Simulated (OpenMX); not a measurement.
Crystal: YSb.

```
Sb Y
1.0
     0.00000    3.09500    3.09500
     3.09500    0.00000    3.09500
     3.09500    3.09500    0.00000
Sb Y
1 1
Direct
  0.00000 0.00000 0.00000
  0.50000 0.50000 0.50000
```

Base run:

* Program: OpenMX 3.8.5
* Functional: PBE
* Potentials or basis: OpenMX 2013 PBE set, Sb7.0-s3p2d1, Y8.0-s3p2d1, grid cutoff 500 Ry
* k mesh: 9 × 9 × 9
* Occupations: fermi-dirac, width 0.05 eV
* Spin: no spin polarisation

Its results: pressure 2.0 GPa.

Task: The run is repeated on the same cell with these changes: functional from PBE to LDA; potentials or basis from OpenMX 2013 PBE set, Sb7.0-s3p2d1, Y8.0-s3p2d1, grid cutoff 500 Ry to OpenMX 2013 LDA set, Sb7.0-s3p2d2, Y8.0-s3p2d2, grid cutoff 500 Ry. What comes out?

Result: Pressure -3.5 GPa.

Caveats: the basis of atomic orbitals isn't converged, which shifts pressures, moduli and gaps.

Wall time of the runs with 2 atoms in the input: PBE band structure, 98 s; LDA band structure, 2.4 min. They ran on one thread of Arm Neoverse N1. Each time covers all that its run computed. The hosts were shared with other jobs, which can slow a run.
